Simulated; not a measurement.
**LaTiNO2 — O-17 NMR of the central transition**

Cell: a computed structure from the Materials Project (it need not be an observed phase), atoms as given.

Space group P2_1 (No. 4); a = 5.5752, b = 5.5638, c = 8.0691 Å, β = 90.09°.

```
site  Wyckoff  site symmetry       x       y       z
 La1       2a              1  0.2515  0.5065  0.2420
 La2       2a              1  0.2446  0.5044  0.7577
 Ti5       2a              1  0.7354  0.5073  0.0025
 Ti6       2a              1  0.7526  0.5037  0.4850
  N9       2a              1  0.4489  0.2963  0.0000
 N10       2a              1  0.7584  0.5007  0.2533
 O13       2a              1  0.5547  0.1965  0.4990
 O14       2a              1  0.9399  0.1794  0.9998
 O15       2a              1  0.0587  0.3092  0.4985
 O16       2a              1  0.7690  0.4959  0.7492
```

One atom of each set is listed.

All values are calculated (DFT, PBE, plane waves and PAW, scalar-relativistic, 420 eV cutoff, Γ-centred 4×4×3 k-points, Fermi–Dirac smearing 0.02 eV), not measured.

O-17 has I = 5/2 and Q = -25.58 mb (Pyykkö 2018); at 14.1 T its Larmor frequency is ν₀ = 81.4 MHz. Only the quadrupole interaction is simulated: positions count from each site's isotropic chemical shift, and J coupling is left out, as are shift anisotropy and dipolar coupling, which fast spinning averages.

Task: Give C_Q, η, the quadrupolar product P_Q = |C_Q|(1 + η²/3)^½, the second-order isotropic shift and the breadth of the pattern (fast magic-angle spinning) for each O site.

Result: 

| site | first shell | C_Q (MHz) | η | P_Q (MHz) | δ_QIS (ppm) | breadth (kHz) |
| --- | --- | --- | --- | --- | --- | --- |
| O13 | 2 Ti at 2.03–2.04 Å, angle 155°; also 4 La at 2.58–3.21 Å | -1.04 | 0.14 | 1.04 | -0.976 | 0.177 |
| O14 | 2 Ti at 2.05–2.15 Å, 2 La at 2.42 Å; also 2 La at 3.16–3.18 Å | -0.723 | 0.90 | 0.815 | -0.601 | 0.109 |
| O15 | 2 Ti at 2.00–2.02 Å, angle 154°; also 4 La at 2.57–3.20 Å | -1.04 | 0.75 | 1.13 | -1.16 | 0.216 |
| O16 | 2 Ti at 2.05–2.13 Å, angle 172°; also 4 La at 2.65–2.92 Å | -0.142 | 0.78 | 0.156 | -0.0221 | 0.00409 |

δ_QIS = −(ν_Q²/30ν₀²)[I(I+1) − 3/4](1 + η²/3) × 10⁶ ppm with ν_Q = 3|C_Q|/[2I(2I−1)]; it falls as 1/B₀² in ppm, and the breadth as 1/B₀ in kHz.

At O13 V_zz runs parallel to the line that joins its two neighbours (within 3°).

Without spin–orbit coupling (the program notes it for La) the gradients can shift by some per cent, and by up to a factor of two, as the program warns.

Hardware: 1 thread of Intel Xeon Platinum 8488C (Sapphire Rapids) (x86_64; 16 cores open to the job, memory cap 2.5 GiB, no GPU), a shared host with a load of 0.2 a core. Wall time 57 s, CPU time 54 s, peak memory 0.81 GiB.
